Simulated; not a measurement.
**How ScAl stores the work of compression**

Computed with DFT PBEsol, scalar-relativistic, plane waves, PAW. Run with 420 eV cutoff, 12×12×12 k-mesh, Gaussian smearing of 0.10 eV, no spin polarisation.

The relaxed crystal:

```yaml
crystal:
  lattice:
    - [3.34440, 0.00000, 0.00000]
    - [0.00000, 3.34440, 0.00000]
    - [0.00000, 0.00000, 3.34440]
  atoms:
    - { symbol: Sc, position: [0.50000, 0.50000, 0.50000] }
    - { symbol: Al, position: [0.00000, 0.00000, 0.00000] }
```

Cell and atoms were relaxed at each target pressure within the start's symmetry (Pm-3m), at zero temperature; other phases can be more stable under pressure. H = E + PV with P the target; E is the free energy at the smearing used, whose derivative the pressure is, per atom and counted from zero pressure. The mesh named is that at zero pressure; some other pressures ran on another.

| P (GPa) | V (Å³/atom) | E − E0 (meV) | H − H0 (meV) |
| --- | --- | --- | --- |
| 0 | 18.704 | 0.0 | 0.0 |
| 3 | 18.077 | 5.7 | 344.2 |
| 8 | 17.217 | 34.7 | 894.4 |
| 15 | 16.269 | 101.5 | 1624.7 |
| 30 | 14.814 | 301.3 | 3075.1 |
| 60 | 12.974 | 802.9 | 5661.5 |

**Question.** Thermodynamics gives dH/dP = V along a relaxed path. Integrate V over P by the trapezoid rule and compare with the computed enthalpies.

**Answer.** With 1 eV/Å³ = 160.22 GPa, each step adds the mean volume times ΔP / 160.22:
```csv
P (GPa),∫V dP (meV),H − H0 (meV),difference (meV)
3,344.4,344.2,0.2
8,895.1,894.4,0.7
15,1626.6,1624.7,1.9
30,3081.6,3075.1,6.5
60,5683.2,5661.5,21.7
```

V(P) curves upward, so the trapezoid rule runs high; integrating a smooth curve through the same points puts that excess at about 20.6 meV at 60 GPa, against the 21.7 meV found.

**Question.** At 60 GPa, how much of the enthalpy change is stored energy and how much is the PV term?

**Answer.** E rises by 803 meV/atom and PV is 60 × 12.974 / 160.22 = 4859 meV/atom, so PV makes 86 % of ΔH. So between rival structures at high pressure a small difference in volume can outweigh the difference in energy: 1 % of this volume is worth 48.6 meV/atom at this pressure.

**Question.** What bulk modulus do the lowest pressures give?

**Answer.** From the pressures that the runs reached, -3.00 GPa (19.473 Å³) and 2.99 GPa (18.077 Å³), B = −ΔP/Δln V = 5.99 / 0.0743 = 81 GPa, a mean over that range.

Time and hardware: 7 of the runs behind this (inputs of 2 atoms) took 4.8 to 8.1 s of wall time each (median 5.8 s), on 1 to 2 threads of Arm Neoverse V2 or Intel Xeon 6975P-C (Granite Rapids). Among them: PBEsol cell relaxation, 5.8 s on 2 threads. Launch command of the longest: `dft run input.yaml --threads 1 --pin off --max-ram 2560MiB --backend cpu --events-out ev --progress --plain --runs-dir out`. The hosts were shared with other jobs. The program was a development build.
